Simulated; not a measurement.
**Calculated O-17 NMR of the central transition for WO3**

Cell: a structure deposited in the COD, ions relaxed with PBE at fixed cell.

```cif
data_WO3
_symmetry_space_group_name_H-M 'P4/ncc:1'
_symmetry_Int_Tables_number 130
_cell_length_a 5.2885
_cell_length_b 5.2885
_cell_length_c 7.8626
_cell_angle_alpha 90.000
_cell_angle_beta 90.000
_cell_angle_gamma 90.000
loop_
_atom_site_label
_atom_site_type_symbol
_atom_site_symmetry_multiplicity
_atom_site_Wyckoff_symbol
_atom_site_fract_x
_atom_site_fract_y
_atom_site_fract_z
W W 4 c 0.5000 0.0000 0.2818
O5 O 8 f 0.2117 0.7883 0.2500
O13 O 4 c 0.5000 0.0000 0.0056
```

One atom of each set is listed.

Computed with an electronic-structure code: DFT, PBE, plane waves and PAW, scalar-relativistic, 420 eV cutoff, Γ-centred 5×5×3 k-points, Fermi–Dirac smearing 0.02 eV.

O-17 has I = 5/2 and Q = -25.58 mb (Pyykkö 2018); at 7.05 T its Larmor frequency is ν₀ = 40.7 MHz. Only the quadrupole interaction is simulated: positions count from each site's isotropic chemical shift, and J coupling is left out, as are shift anisotropy and dipolar coupling, which fast spinning averages.

(1) What does the O-17 spectrum (fast magic-angle spinning) show for each site?

## Answers

(1) 

```
site                     first shell  C_Q (MHz)     η  P_Q (MHz)  δ_QIS (ppm)  breadth (kHz)
  O5       2 W at 1.91 Å, angle 163°      -2.86  0.43       2.94        -31.4           2.96
 O13  2 W at 1.76–2.17 Å, angle 180°      -1.10  0.00       1.10        -4.37          0.381
```

δ_QIS = −(ν_Q²/30ν₀²)[I(I+1) − 3/4](1 + η²/3) × 10⁶ ppm with ν_Q = 3|C_Q|/[2I(2I−1)]; it falls as 1/B₀² in ppm, and the breadth as 1/B₀ in kHz.

An axis of threefold or higher order runs through O13, so V_zz lies along it and η is zero.

Without spin–orbit coupling the gradients at and beside W can be off by some per cent, at some sites by more.

The run behind this (16 atoms in its input) took 32 s of wall time on 4 threads of Intel Xeon Platinum 8259CL (Skylake/Cascade Lake), with a peak memory of 0.87 GiB. Launch command: `dft run input.yaml --threads 4 --pin off --max-ram 8192MiB --backend cpu --events-out ev --progress --plain --runs-dir out`. The host was shared with other jobs. The program was a development build.
